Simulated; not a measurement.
In2Pt: course of a relaxation

Computed with DFT PBE, scalar-relativistic, plane waves, PAW. Run with 420 eV cutoff, 8×8×6 k-mesh, Gaussian smearing of 0.10 eV, no spin polarisation.

What was changed: uniaxial strain along c, with a, b and atoms relaxed: +4.5 %.

Spin–orbit coupling is left out, which can shift energies with elements as heavy as these.

Input:

```yaml
crystal:
  lattice:
    - [3.2019622134, 3.2019622134, 0.0]
    - [-3.2019622134, 3.2019622134, 0.0]
    - [0.0, 0.0, 6.7682437685]
  atoms:
    - { symbol: In, position: [0.0, 0.5, 0.75] }
    - { symbol: In, position: [0.5, 0.0, 0.75] }
    - { symbol: In, position: [0.5, 0.0, 0.25] }
    - { symbol: In, position: [0.0, 0.5, 0.25] }
    - { symbol: Pt, position: [0.0, 0.0, 0.0] }
    - { symbol: Pt, position: [0.5, 0.5, 0.5] }
basis:
  ecutwfc: 420
kpoints:
  mp_grid: { grid: [8, 8, 6] }
hamiltonian:
  xc: pbe
scf:
  occupations: { method: gaussian, width: 0.1 }
output:
  forces: true
  stress: true
  eigenvalues: true
relax:
  adjacent_minimum: "off"
  f_tol: 0.008
  max_steps: 40
  cell: { stress_tol: 0.015, fix: [c, angles] }
```

F is the free energy. Steps run on the plane waves of an earlier cell, but the last one, and at times one on the way, on a freshly chosen basis, so a repeated geometry can differ a little in energy. The held parts of the cell keep their stress, so P needn't end at zero.

Steps:

| step | F − F(1) (eV) | largest force component (eV/Å) | V (Å³/atom) | P (GPa) |
| --- | --- | --- | --- | --- |
| 1 | 0.0000 | 0.000 | 23.131 | -1.87 |
| 2 | -0.0010 | 0.000 | 22.707 | -0.31 |
| 3 | -0.0039 | 0.000 | 22.921 | -1.12 |
| 4 | -0.0039 | 0.000 | 22.916 | -1.10 |
| 5 | -0.0034 | 0.000 | 22.916 | -1.10 |

Relaxed structure:

```cif
data_structure
_symmetry_space_group_name_H-M 'P 1'
_symmetry_Int_Tables_number 1
_cell_length_a 4.5072
_cell_length_b 4.5072
_cell_length_c 6.7682
_cell_angle_alpha 90.000
_cell_angle_beta 90.000
_cell_angle_gamma 90.000
_cell_volume 137.50
loop_
_atom_site_label
_atom_site_type_symbol
_atom_site_fract_x
_atom_site_fract_y
_atom_site_fract_z
_atom_site_occupancy
In1 In 0.00000 0.50000 0.75000 1
In2 In 0.50000 0.00000 0.75000 1
In3 In 0.50000 0.00000 0.25000 1
In4 In 0.00000 0.50000 0.25000 1
Pt1 Pt 0.00000 0.00000 0.00000 1
Pt2 Pt 0.50000 0.50000 0.50000 1
```

The structure is tetragonal, space group I4/mmm (No. 139). The conventional cell has a = 4.507 Å, b = 4.507 Å, c = 6.768 Å, α = 90.00°, β = 90.00°, γ = 90.00°. Around In (site symmetry -4m2) lie 4 Pt at 2.82 Å and 4 In at 3.19 Å. Around Pt (site symmetry 4/mmm) lie 8 In at 2.82 Å.

The run converged. The run took about 60 core-seconds.